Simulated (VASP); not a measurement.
# Cs2SnBr6 (Fm-3m) in VASP: settings compared

The runs below take Cs2SnBr6 through band structure, with PBE, LDA.

Program: VASP 6.6.1. These are calculated values, not measurements. Logs are shortened: lines on timing, memory, paths and dates and some standing lists are left out, and cuts for length are marked.

### Step 1. The crystal as given

Symmetry: Fm-3m, No. 225, cubic system. The conventional cell has a = 10.816 Å, b = 10.816 Å, c = 10.816 Å, α = 90.00°, β = 90.00°, γ = 90.00°. Cs (site symmetry -43m) is surrounded by 12 Br at 3.82 Å. Sn (site symmetry m-3m) has 6 Br at 2.62 Å as nearest neighbours. Br (site symmetry 4mm) has 1 Sn at 2.62 Å as nearest neighbours.

The cell is a database's computed one.

### Step 2. Band structure, PBE

The input, INCAR:

```
ALGO     = Normal         # electronic algorithm
EDIFF    = 1E-6           # SCF threshold, eV
ENCUT    = 520            # plane-wave cutoff, eV
GGA      = PE             # functional
ISIF     = 2              # what is computed and relaxed
ISMEAR   = 0              # smearing method
KPAR     = 4            
LASPH    = T              # aspherical terms in the spheres
LCHARG   = F              # write CHGCAR
LREAL    = F              # projectors in reciprocal space
LWAVE    = F              # write WAVECAR
NELM     = 80             # most SCF steps
PREC     = Accurate       # precision mode
SIGMA    = 0.03           # smearing width, eV
```

The input, KPOINTS:

```
k-points
0
Gamma
  4 4 4
```

The input, POSCAR:

```
Cs2SnBr6                                
1.0
    0.0000000000      5.4079703088      5.4079703088
    5.4079703088      0.0000000000      5.4079703088
    5.4079703088      5.4079703088      0.0000000000
  Cs              Sn              Br            
     2     1     6
Direct
     0.7500000000000000    0.7500000000000000    0.7500000000000000
     0.2500000000000000    0.2500000000000000    0.2500000000000000
     0.0000000000000000    0.0000000000000000    0.0000000000000000
     0.2425714188533945    0.2425714188533945    0.7574285811466055
     0.7574285811466055    0.7574285811466055    0.2425714188533945
     0.7574285811466055    0.2425714188533945    0.2425714188533945
     0.2425714188533945    0.7574285811466055    0.2425714188533945
     0.2425714188533945    0.7574285811466055    0.7574285811466055
     0.7574285811466055    0.2425714188533945    0.7574285811466055
```

The input, KPOINTS_OPT:

```
explicit points
302
Reciprocal
 0.0000000000  0.0000000000  0.0000000000 1
 0.0263157895  0.0000000000  0.0263157895 1
 0.0526315789  0.0000000000  0.0526315789 1
 0.0789473684  0.0000000000  0.0789473684 1
 0.1052631579  0.0000000000  0.1052631579 1
 0.1315789474  0.0000000000  0.1315789474 1
[... 294 lines left out ...]
 0.4783631500  0.0216368500  0.5000000000 1
 0.5216368500 -0.0216368500  0.5000000000 1
```

Potentials or basis: VASP PAW PBE potentials, release 64 (Cs_sv, Sn_d, Br).

Started as:

```sh
> cat potpaw_PBE.64/Cs_sv/POTCAR potpaw_PBE.64/Sn_d/POTCAR potpaw_PBE.64/Br/POTCAR > POTCAR
> mpirun -np 4 vasp_std > vasp.out
```

OUTCAR:

```text
EDIFF = 1E-6
   ENCUT = 520
   GGA = PE
   ISIF = 2
   ISMEAR = 0
   LASPH = T
   LREAL = F
   NELM = 80
   PREC = Accurate

 ion  position               nearest neighbor table
   1  0.750  0.750  0.750-
   2  0.250  0.250  0.250-
   3  0.000  0.000  0.000-   4 2.62   5 2.62   6 2.62   7 2.62   8 2.62   9 2.62
   4  0.243  0.243  0.757-   3 2.62
   5  0.757  0.757  0.243-   3 2.62
   6  0.757  0.243  0.243-   3 2.62
   7  0.243  0.757  0.243-   3 2.62
   8  0.243  0.757  0.757-   3 2.62
   9  0.757  0.243  0.757-   3 2.62

  LATTYP: Found a face centered cubic cell.
 ALAT       =    10.8159406176

  Lattice vectors:

 A1 = (   0.0000000000,   5.4079703088,   5.4079703088)
 A2 = (   5.4079703088,   0.0000000000,   5.4079703088)
 A3 = (   5.4079703088,   5.4079703088,   0.0000000000)

Analysis of symmetry for initial positions (statically):
=====================================================================
 Subroutine PRICEL returns:
 Original cell was already a primitive cell.

 Routine SETGRP: Setting up the symmetry group for a
 face centered cubic supercell.

 Subroutine GETGRP returns: Found 48 space group operations
 (whereof 48 operations were pure point group operations)
 out of a pool of 48 trial point group operations.

The static configuration has the point symmetry O_h .

Analysis of symmetry for dynamics (positions and initial velocities):
=====================================================================
 Subroutine PRICEL returns:
 Original cell was already a primitive cell.

 Routine SETGRP: Setting up the symmetry group for a
 face centered cubic supercell.

 Subroutine GETGRP returns: Found 48 space group operations
 (whereof 48 operations were pure point group operations)
 out of a pool of 48 trial point group operations.

The dynamic configuration has the point symmetry O_h .

 Subroutine INISYM returns: Found 48 space group operations
 (whereof 48 operations are pure point group operations),
 and found     1 'primitive' translations

----------------------------------------------------------------------------------------

                                     Primitive cell

  volume of cell :     316.3245

[... 89 lines left out ...]
   IBRION =     -1    ionic relax: 0-MD 1-quasi-New 2-CG
   NFREE  =      0    steps in history (QN), initial steepest desc. (CG)
   ISIF   =      2    stress and relaxation
   ISYM   =      2    0-nonsym 1-usesym 2-fastsym
   POTIM  = 0.5000    time-step for ionic-motion
   TEBEG  =    0.0;   TEEND  =   0.0 temperature during run
   PSTRESS=    0.0 pullay stress
   NELECT =      74.0000    total number of electrons
   NUPDOWN=      -1.0000    fix difference up-down
   EMIN   =  10.00;   EMAX   =-10.00  energy-range for DOS
   EFERMI =   0.00;   METHOD = LEGACY
   ISMEAR =     0;   SIGMA  =   0.03  broadening in eV -4-tet -1-fermi 0-gaus
   EFERMI_NEDOS =   21; number of points for ismear=-14 and -15
   IALGO  =     38    algorithm
   IMIX   =      4    mixing-type and parameters
     AMIX     =   0.40;   BMIX     =  1.00
     AMIX_MAG =   1.60;   BMIX_MAG =  1.00
  volume/ion in A,a.u.               =      35.15       237.18
  Fermi-wavevector in a.u.,A,eV,Ry     =   1.008729  1.906221 13.844389  1.017534
  Thomas-Fermi vector in A             =   2.141614
   LORBIT       =      0    0 simple, 1 ext, 2 COOP (PROOUT), +10 PAW based schemes
   GGA     = PE    functional components
   LHFCALC =     F    Hartree Fock is set to
   AEXX    =    0.0000 exact exchange contribution
   IVDW    =     0    specifies the selected vdW correction
   LEPSILON=     F    determine dielectric tensor
   LRPA    =     F    only Hartree local field effects (RPA)
 non-spin polarized calculation
 Gauss-broadening in eV      SIGMA  =   0.03
  energy-cutoff  :      520.00
  volume of cell :      316.32
 maximum number of plane-waves:      8609
 NGX is ok and might be reduce to    60
   NGX = 29   NGY = 29   NGZ = 29

 number of electron      74.0000007 magnetization

 Free energy of the ion-electron system (eV)
  ---------------------------------------------------
  ext. energy  EPLUGINS =         0.00000000
  ---------------------------------------------------
  free energy    TOTEN  =       -26.61020969 eV

  energy without entropy =      -26.61020969  energy(sigma->0) =      -26.61020969

 E-fermi :   0.3900     XC(G=0):  -8.1607

 val. band max:        0.1968437490   @ k =   0.0000   0.0000   0.0000
 cond. band min:       1.5487789725   @ k =   0.0000   0.0000   0.0000
 fundamental gap:      1.3519352235
 Fermi energy:         0.3899753338

 k-point     1 :       0.0000    0.0000    0.0000
  band No.  band energies     occupation
      1     -20.7275      2.00000
      2     -20.7275      2.00000
      3     -20.6294      2.00000
      4     -20.6294      2.00000
      5     -20.6294      2.00000
      6     -19.2461      2.00000
[... 365 lines left out ...]
     43       7.4368      0.00000
     44       7.5754      0.00000

------------------------ aborting loop because EDIFF is reached ----------------------------------------

  FORCE on cell =-STRESS in cart. coord.  units (eV):
  Direction    XX          YY          ZZ          XY          YZ          ZX
  --------------------------------------------------------------------------------------
  -------------------------------------------------------------------------------------
  Total        3.4694162      3.4694162      3.4694162      0.0000000     -0.0000000      0.0000000
  in kB       17.5725217     17.5725217     17.5725217      0.0000000     -0.0000000      0.0000000
  external PRESSURE =      17.5725217 kB  Pullay stress =       0.0000000 kB

 VOLUME and BASIS-vectors are now :
 -----------------------------------------------------------------------------
  energy-cutoff  :      520.00
  volume of cell :      316.32
      direct lattice vectors                 reciprocal lattice vectors
     0.000000000  5.407970309  5.407970309    -0.092456129  0.092456129  0.092456129
     5.407970309  0.000000000  5.407970309     0.092456129 -0.092456129  0.092456129
     5.407970309  5.407970309  0.000000000     0.092456129  0.092456129 -0.092456129

 POSITION                                       TOTAL-FORCE (eV/Angst)
 -----------------------------------------------------------------------------------
      8.11196      8.11196      8.11196         0.000000     -0.000000      0.000000
      2.70399      2.70399      2.70399        -0.000000     -0.000000     -0.000000
      0.00000      0.00000      0.00000        -0.000000     -0.000000      0.000000
      5.40797      5.40797      2.62364        -0.000000     -0.000000      0.182752
      5.40797      5.40797      8.19230        -0.000000     -0.000000     -0.182752
      2.62364      5.40797      5.40797         0.182752     -0.000000      0.000000
      5.40797      2.62364      5.40797        -0.000000      0.182752      0.000000
      8.19230      5.40797      5.40797        -0.182752     -0.000000      0.000000
      5.40797      8.19230      5.40797        -0.000000     -0.182752      0.000000
 -----------------------------------------------------------------------------------
    total drift:                               -0.000000      0.000000      0.000000

  FREE ENERGIE OF THE ION-ELECTRON SYSTEM (eV)
  ---------------------------------------------------
  free  energy   TOTEN  =       -26.6102096939 eV

  energy  without entropy=      -26.6102096939  energy(sigma->0) =      -26.61020969
```

stdout:

```text
POSCAR found type information on POSCAR CsSnBr
 POSCAR found :  3 types and       9 ions
 scaLAPACK will be used
 LDA part: xc-table for (Slater+PW92), standard interpolation
 POSCAR, INCAR and KPOINTS ok, starting setup
 FFT: planning ... GRIDC
 FFT: planning ... GRID_SOFT
 FFT: planning ... GRID
 WAVECAR not read
 entering main loop
 Start KPOINTS_OPT (optional k-point list driver)
k-point batch [1-8\302]
k-point batch [9-16\302]
k-point batch [17-24\302]
k-point batch [25-32\302]
k-point batch [33-40\302]
k-point batch [41-48\302]
[... 30 lines left out ...]
k-point batch [289-296\302]
k-point batch [297-302\302]
```

It took 16 min on 4 MPI ranks of Intel Xeon Platinum 8259CL at 2.50GHz (Skylake/Cascade Lake), shared host; peak memory 0.62 GiB.

What came out:

```yaml
Free_energy: -26.6102 eV
Pressure: 1.8 GPa
Largest_force: 0.183 eV/Å
Band_gap_on_the_k_mesh: 1.35 eV, direct
Band_gap_along_the_path: 1.35 eV, direct
```

Forces on the atoms (eV/Å):
```
Cs   0.000  0.000  0.000
Cs   0.000  0.000  0.000
Sn   0.000  0.000  0.000
Br   0.000  0.000  0.183
Br   0.000  0.000 -0.183
Br   0.183  0.000  0.000
Br   0.000  0.183  0.000
Br  -0.183  0.000  0.000
Br   0.000 -0.183  0.000
```

Levels at the corners of the path, in eV from the valence-band top:
```tsv
point	band 33	band 34	band 35	band 36	band 37	band 38	band 39	band 40	band 41	band 42
Γ	-0.39	-0.39	0.00	0.00	0.00	1.35	5.19	5.24	5.24	5.24
X	-0.75	-0.65	-0.64	-0.64	-0.02	2.54	6.03	6.03	6.38	6.93
X	-0.75	-0.65	-0.64	-0.64	-0.02	2.54	6.03	6.03	6.38	6.92
W	-0.77	-0.65	-0.60	-0.31	-0.31	2.55	5.91	6.27	6.27	7.24
W	-0.77	-0.65	-0.60	-0.31	-0.31	2.55	5.91	6.27	6.27	7.24
K	-0.65	-0.63	-0.58	-0.54	-0.14	2.53	5.72	6.35	6.36	6.93
K	-0.65	-0.63	-0.58	-0.54	-0.14	2.53	5.72	6.35	6.36	6.93
Γ	-0.39	-0.39	0.00	0.00	0.00	1.35	5.19	5.24	5.24	5.24
Γ	-0.39	-0.39	0.00	0.00	0.00	1.35	5.19	5.24	5.24	5.24
L	-0.43	-0.43	-0.29	-0.25	-0.25	2.27	4.92	6.44	6.44	6.51
L	-0.43	-0.43	-0.29	-0.25	-0.25	2.27	4.92	6.44	6.44	6.51
U	-0.65	-0.63	-0.58	-0.54	-0.14	2.53	5.72	6.35	6.36	6.93
U	-0.65	-0.63	-0.58	-0.54	-0.14	2.53	5.72	6.35	6.36	6.92
W	-0.77	-0.65	-0.60	-0.31	-0.31	2.55	5.91	6.27	6.27	7.24
W	-0.77	-0.65	-0.60	-0.31	-0.31	2.55	5.91	6.27	6.27	7.24
L	-0.43	-0.43	-0.29	-0.25	-0.25	2.27	4.92	6.44	6.44	6.45
L	-0.43	-0.43	-0.29	-0.25	-0.25	2.27	4.92	6.44	6.44	6.58
K	-0.65	-0.63	-0.58	-0.54	-0.14	2.53	5.72	6.35	6.36	6.94
U	-0.65	-0.63	-0.58	-0.54	-0.14	2.53	5.72	6.35	6.36	6.95
X	-0.75	-0.65	-0.64	-0.64	-0.02	2.54	6.03	6.03	6.38	6.93
```

Caveat: spin-orbit coupling is left out, which moves the levels of the heavy elements.

### Step 3. Band structure, LDA

INCAR: that of step 2 with these lines changed.

```diff
@@ -3,3 +3,2 @@
 ENCUT    = 520            # plane-wave cutoff, eV
-GGA      = PE             # functional
 ISIF     = 2              # what is computed and relaxed
```

KPOINTS is that of step 2.

POSCAR is that of step 2.

KPOINTS_OPT is that of step 2.

Potentials or basis: VASP PAW LDA potentials, release 64 (Cs_sv, Sn_d, Br).

Started as:

```sh
> cat potpaw_LDA.64/Cs_sv/POTCAR potpaw_LDA.64/Sn_d/POTCAR potpaw_LDA.64/Br/POTCAR > POTCAR
> mpirun -np 4 vasp_std > vasp.out
```

OUTCAR:

```text
EDIFF = 1E-6
   ENCUT = 520
   ISIF = 2
   ISMEAR = 0
   LASPH = T
   LREAL = F
   NELM = 80
   PREC = Accurate

 ion  position               nearest neighbor table
   1  0.750  0.750  0.750-
   2  0.250  0.250  0.250-
   3  0.000  0.000  0.000-   4 2.62   5 2.62   6 2.62   7 2.62   8 2.62   9 2.62
   4  0.243  0.243  0.757-   3 2.62
   5  0.757  0.757  0.243-   3 2.62
   6  0.757  0.243  0.243-   3 2.62
   7  0.243  0.757  0.243-   3 2.62
   8  0.243  0.757  0.757-   3 2.62
   9  0.757  0.243  0.757-   3 2.62

  LATTYP: Found a face centered cubic cell.
 ALAT       =    10.8159406176

  Lattice vectors:

 A1 = (   0.0000000000,   5.4079703088,   5.4079703088)
 A2 = (   5.4079703088,   0.0000000000,   5.4079703088)
 A3 = (   5.4079703088,   5.4079703088,   0.0000000000)

Analysis of symmetry for initial positions (statically):
=====================================================================
 Subroutine PRICEL returns:
 Original cell was already a primitive cell.

 Routine SETGRP: Setting up the symmetry group for a
 face centered cubic supercell.

 Subroutine GETGRP returns: Found 48 space group operations
 (whereof 48 operations were pure point group operations)
 out of a pool of 48 trial point group operations.

The static configuration has the point symmetry O_h .

Analysis of symmetry for dynamics (positions and initial velocities):
=====================================================================
 Subroutine PRICEL returns:
 Original cell was already a primitive cell.

 Routine SETGRP: Setting up the symmetry group for a
 face centered cubic supercell.

[... 123 lines left out ...]
  Fermi-wavevector in a.u.,A,eV,Ry     =   1.008729  1.906221 13.844389  1.017534
  Thomas-Fermi vector in A             =   2.141614
   LORBIT       =      0    0 simple, 1 ext, 2 COOP (PROOUT), +10 PAW based schemes
   GGA     = CA    functional components
   LHFCALC =     F    Hartree Fock is set to
   AEXX    =    0.0000 exact exchange contribution
   IVDW    =     0    specifies the selected vdW correction
   LEPSILON=     F    determine dielectric tensor
   LRPA    =     F    only Hartree local field effects (RPA)
 non-spin polarized calculation
 Gauss-broadening in eV      SIGMA  =   0.03
  energy-cutoff  :      520.00
  volume of cell :      316.32
 maximum number of plane-waves:      8609
 NGX is ok and might be reduce to    60
   NGX = 29   NGY = 29   NGZ = 29

 number of electron      74.0000006 magnetization

 Free energy of the ion-electron system (eV)
  ---------------------------------------------------
  ext. energy  EPLUGINS =         0.00000000
  ---------------------------------------------------
  free energy    TOTEN  =       -30.56364615 eV

  energy without entropy =      -30.56364615  energy(sigma->0) =      -30.56364615

 E-fermi :   0.3202     XC(G=0):  -8.5593

 val. band max:        0.1162831457   @ k =   0.0000   0.0000   0.0000
 cond. band min:       1.2655722240   @ k =   0.0000   0.0000   0.0000
 fundamental gap:      1.1492890782
 Fermi energy:         0.3202382897

 k-point     1 :       0.0000    0.0000    0.0000
  band No.  band energies     occupation
      1     -20.7509      2.00000
      2     -20.7509      2.00000
      3     -20.6467      2.00000
      4     -20.6467      2.00000
      5     -20.6467      2.00000
      6     -19.2881      2.00000
[... 365 lines left out ...]
     43       7.0884      0.00000
     44       7.2150      0.00000

------------------------ aborting loop because EDIFF is reached ----------------------------------------

  FORCE on cell =-STRESS in cart. coord.  units (eV):
  Direction    XX          YY          ZZ          XY          YZ          ZX
  --------------------------------------------------------------------------------------
  -------------------------------------------------------------------------------------
  Total       -2.6938215     -2.6938215     -2.6938215      0.0000000     -0.0000000      0.0000000
  in kB      -13.6441506    -13.6441506    -13.6441506      0.0000000     -0.0000000      0.0000000
  external PRESSURE =     -13.6441506 kB  Pullay stress =       0.0000000 kB

 VOLUME and BASIS-vectors are now :
 -----------------------------------------------------------------------------
  energy-cutoff  :      520.00
  volume of cell :      316.32
      direct lattice vectors                 reciprocal lattice vectors
     0.000000000  5.407970309  5.407970309    -0.092456129  0.092456129  0.092456129
     5.407970309  0.000000000  5.407970309     0.092456129 -0.092456129  0.092456129
     5.407970309  5.407970309  0.000000000     0.092456129  0.092456129 -0.092456129

 POSITION                                       TOTAL-FORCE (eV/Angst)
 -----------------------------------------------------------------------------------
      8.11196      8.11196      8.11196        -0.000000     -0.000000      0.000000
      2.70399      2.70399      2.70399         0.000000      0.000000      0.000000
      0.00000      0.00000      0.00000         0.000000      0.000000      0.000000
      5.40797      5.40797      2.62364         0.000000      0.000000     -0.071441
      5.40797      5.40797      8.19230         0.000000      0.000000      0.071441
      2.62364      5.40797      5.40797        -0.071441      0.000000      0.000000
      5.40797      2.62364      5.40797         0.000000     -0.071441      0.000000
      8.19230      5.40797      5.40797         0.071441      0.000000      0.000000
      5.40797      8.19230      5.40797         0.000000      0.071441      0.000000
 -----------------------------------------------------------------------------------
    total drift:                               -0.000000      0.000000      0.000000

  FREE ENERGIE OF THE ION-ELECTRON SYSTEM (eV)
  ---------------------------------------------------
  free  energy   TOTEN  =       -30.5636461550 eV

  energy  without entropy=      -30.5636461550  energy(sigma->0) =      -30.56364615
```

Wall time 18 min (4 MPI ranks of Intel Xeon Platinum 8259CL at 2.50GHz (Skylake/Cascade Lake), shared host); peak memory 0.46 GiB.

What came out:

| Quantity | Value |
| --- | --- |
| Free energy | -30.5636 eV |
| Pressure | -1.4 GPa |
| Largest force | 0.071 eV/Å |
| Band gap on the k mesh | 1.15 eV, direct |
| Band gap along the path | 1.15 eV, direct |

Forces in eV/Å, atoms in the order of the input:
```
Cs   0.000  0.000  0.000
Cs   0.000  0.000  0.000
Sn   0.000  0.000  0.000
Br   0.000  0.000 -0.071
Br   0.000  0.000  0.071
Br  -0.071  0.000  0.000
Br   0.000 -0.071  0.000
Br   0.071  0.000  0.000
Br   0.000  0.071  0.000
```

Levels at the corners of the path, in eV from the valence-band top:
```tsv
point	band 35	band 36	band 37	band 38	band 39	band 40
Γ	0.00	0.00	0.00	1.15	4.79	5.00
X	-0.67	-0.67	-0.03	2.40	5.83	5.83
X	-0.67	-0.67	-0.03	2.40	5.83	5.83
W	-0.62	-0.32	-0.32	2.42	5.69	6.08
W	-0.62	-0.32	-0.32	2.42	5.69	6.08
K	-0.60	-0.56	-0.15	2.39	5.49	6.17
K	-0.60	-0.56	-0.15	2.39	5.49	6.17
Γ	0.00	0.00	0.00	1.15	4.79	5.00
Γ	0.00	0.00	0.00	1.15	4.79	5.00
L	-0.30	-0.26	-0.26	2.12	4.66	6.10
L	-0.30	-0.26	-0.26	2.12	4.66	6.10
U	-0.60	-0.56	-0.15	2.39	5.49	6.17
U	-0.60	-0.56	-0.15	2.39	5.49	6.17
W	-0.62	-0.32	-0.32	2.42	5.69	6.08
W	-0.62	-0.32	-0.32	2.42	5.69	6.08
L	-0.30	-0.26	-0.26	2.12	4.66	6.10
L	-0.30	-0.26	-0.26	2.12	4.66	6.10
K	-0.60	-0.56	-0.15	2.39	5.49	6.17
U	-0.60	-0.56	-0.15	2.39	5.49	6.17
X	-0.67	-0.67	-0.03	2.40	5.83	5.83
```

Caveat: spin-orbit coupling is left out, which moves the levels of the heavy elements.

(Continued in part 2 of 2.)
